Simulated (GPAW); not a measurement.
CoO:

```
Co O
1.0
     0.00000    2.13150    2.13150
     2.13150    0.00000    2.13150
     2.13150    2.13150    0.00000
Co O
1 1
Cartesian
  0.0000 0.0000 0.0000
  2.1315 2.1315 2.1315
```

```yaml
Program: GPAW 26.7.0
Task: relaxation of cell and atoms
Functional: PBEsol
Potentials_or_basis: PAW data sets generated in the run's folder for this functional
Cutoff: 800 eV
Basis: pw
k_mesh: 9 × 9 × 9
Occupations: fermi-dirac, width 0.05 eV
Spin: collinear spin, ferromagnetic start
Starting_moments: "[2.0, 0.0] μB"
```

At the start: pressure -10.1 GPa; volume 9.68 Å³/atom.

Problem. Where does the relaxation end?

Solution. Over 3 steps the energy falls by 18.2 meV/atom and the volume is 9.09 Å³/atom (-6.1 %); space group Fm-3m (No. 225, to 0.05 Å); moment 2.76 μB per cell.

Step by step:
```csv
step,energy change (eV),largest force (eV/Å),pressure (GPa),volume (Å³)
1,0.0000,0.0000,-10.07,19.37
2,-0.0134,0.0000,-8.09,19.12
3,-0.0363,0.0000,0.28,18.19
```

Final structure:
```cif
data_structure
_symmetry_space_group_name_H-M 'P 1'
_symmetry_Int_Tables_number 1
_cell_length_a 2.9519
_cell_length_b 2.9519
_cell_length_c 2.9519
_cell_angle_alpha 60.000
_cell_angle_beta 60.000
_cell_angle_gamma 60.000
_cell_volume 18.19
loop_
_atom_site_label
_atom_site_type_symbol
_atom_site_fract_x
_atom_site_fract_y
_atom_site_fract_z
_atom_site_occupancy
Co1 Co 0.00000 0.00000 0.00000 1
O1 O 0.50000 0.50000 0.50000 1
```

Caveat: each step starts from the last one's moments, so a moment once lost doesn't come back; the real-space grid changes only in steps as the cell moves; a cell with one magnetic atom can't hold antiferromagnetic order, which such compounds often take.

Time and hardware: the PBEsol cell relaxation behind this (2 atoms in its input) took 61 s of wall time on one thread of Arm Neoverse V2. The host was shared with other jobs.
